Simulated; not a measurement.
What does this script print? It uses the DFT code, driven from Python.

`aghgsi.py`:
```python
"""What the engine would do for AgHgSI, without solving."""

import logging
import sys
import warnings

import dft as az

logging.basicConfig(stream=sys.stdout, format="%(levelname)s:%(name)s:%(message)s")
logger = logging.getLogger("calc")
logger.setLevel(logging.INFO)

K_DENSITY = 1.9
ECUT = 320
XC = "pbesol"

warnings.simplefilter("ignore", az.DeckWarning)

structure = (
    az.Lattice.of((10.1585, 0.0, 0.0), (0.0, 4.6477, 0.0), (0.0, 0.0, 9.8487))
    .atom("Ag", (0.0685, 0.0, 0.2062))
    .atom("Ag", (0.4315, 0.0, 0.2062))
    .atom("Ag", (0.5685, 0.0, 0.7938))
    .atom("Ag", (0.9315, 0.0, 0.7938))
    .atom("Hg", (0.0, 0.5, 0.5))
    .atom("Hg", (0.5, 0.5, 0.5))
    .atom("Hg", (0.25, 0.5, 0.75868))
    .atom("Hg", (0.75, 0.5, 0.24132))
    .atom("S", (0.0168, 0.5, 0.7406))
    .atom("S", (0.4832, 0.5, 0.7406))
    .atom("S", (0.5168, 0.5, 0.2594))
    .atom("S", (0.9832, 0.5, 0.2594))
    .atom("I", (0.25, 0.0, 0.47294))
    .atom("I", (0.75, 0.0, 0.52706))
    .atom("I", (0.25, 0.0, 0.99202))
    .atom("I", (0.75, 0.0, 0.00798))
)

calc = structure.calculation()
calc = calc.kpoints(density=K_DENSITY)
calc = calc.basis(ECUT)
calc = calc.initial_density(normalization="cell")
calc = calc.occupations(az.OccupationsMethod.FIXED).functional(XC)
session = calc.session()
print("features:", ", ".join(session.active_features))
print("SCF threshold (eV):", session.dr2_threshold)
planned = session.plan(dry_run=True)
told = planned.describe()
for name in ("ecut_ev", "ecutrho_ev", "n_bands", "nominal_top_band", "n_pw_range", "fft_dense", "fft_smooth", "n_sym_ops", "cell_volume_ang3"):
    logger.info(f"{name:18s} {told[name]}")
for notice in planned.prep()["deck_notices"]:
    print("resolved:", notice["kind"])
```

```console
$ python aghgsi.py
features: AnyPaw, Paw, PbeFamilyXc, StepOccupations
SCF threshold (eV): 1e-07
INFO:calc:ecut_ev            320.0
INFO:calc:ecutrho_ev         1280.0
INFO:calc:n_bands            149
INFO:calc:nominal_top_band   124
INFO:calc:n_pw_range         [6028, 6090]
INFO:calc:fft_dense          [60, 30, 60]
INFO:calc:fft_smooth         [60, 27, 60]
INFO:calc:n_sym_ops          8
INFO:calc:cell_volume_ang3   464.993177673915
resolved: cutoff_below_recommended
resolved: cutoff_auto_derived
resolved: n_bands_auto_derived
resolved: mixing_algorithm_auto_resolved
resolved: check_enabled
```

 Fixed occupations are right only where the crystal has a gap.

The run behind this (16 atoms in its input) took 1 s (wall time) on one thread of AMD EPYC 7B13 (Zen 3). The host was shared, and the program was a development build.
